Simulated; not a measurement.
CrWN2:

```
W Cr N
1.0
     1.42846    0.82472    5.32955
    -1.42846    0.82472    5.32955
     0.00000   -1.64944    5.32955
W Cr N
1 1 2
Direct
  0.00161 0.00161 0.00161
  0.16791 0.16791 0.16791
  0.75263 0.75263 0.75263
  0.58305 0.58305 0.58305
```

The cell comes from a database or a generator and needn't be the stable form of this composition.

Base run:

| Quantity | Value |
| --- | --- |
| Program | unnamed code |
| Functional | PBEsol |
| Potentials or basis | built-in PAW |
| Cutoff | 420 eV (not typed: the program's choice for these potentials) |
| k mesh | 9 × 9 × 9 |
| Occupations | fermi-dirac, width 0.05 eV |
| Spin | collinear spin, ferromagnetic start |
| Starting moments | [0.0, 1.5, 0.0, 0.0] μB |
| Fixed moment | 1.5 μB |

Its results: pressure -9.3 GPa; site moments W +0.02; Cr +1.27; N -0.01, +0.01 μB; largest force 0.304 eV/Å.

Question: The run is repeated on the same cell with these changes: fixed moment from 1.5 μB to 6 μB; moments at the start from [0.0, 1.5, 0.0, 0.0] to [0.0, 6.0, 0.0, 0.0]. What comes out?

Answer: Pressure 35.8 GPa; site moments W +0.93; Cr +3.05; N +0.17, +0.26 μB; largest force 0.802 eV/Å.

Caveats: the total moment is fixed, so each spin has its own Fermi level; a cell with one magnetic atom can't hold antiferromagnetic order, which such compounds often take; the PAW data sets come from PBE, with cores solved anew for the run's functional, which leaves a small shift of forces and pressure; the thresholds are loose for stress; the pressure on the cell as given is tens of GPa (some runs).

Of two timed runs behind this (PBEsol single point; inputs of 4 atoms), the shorter needed 5.5 s of wall time and the longer 8.1 s, on 2 threads of Intel Xeon 6975P-C (Granite Rapids). Launch command: `dft run input.yaml --threads 2 --pin off --max-ram 5632MiB --backend cpu --events-out ev --progress --plain --runs-dir out`. The hosts were shared with other jobs. The program was a development build.
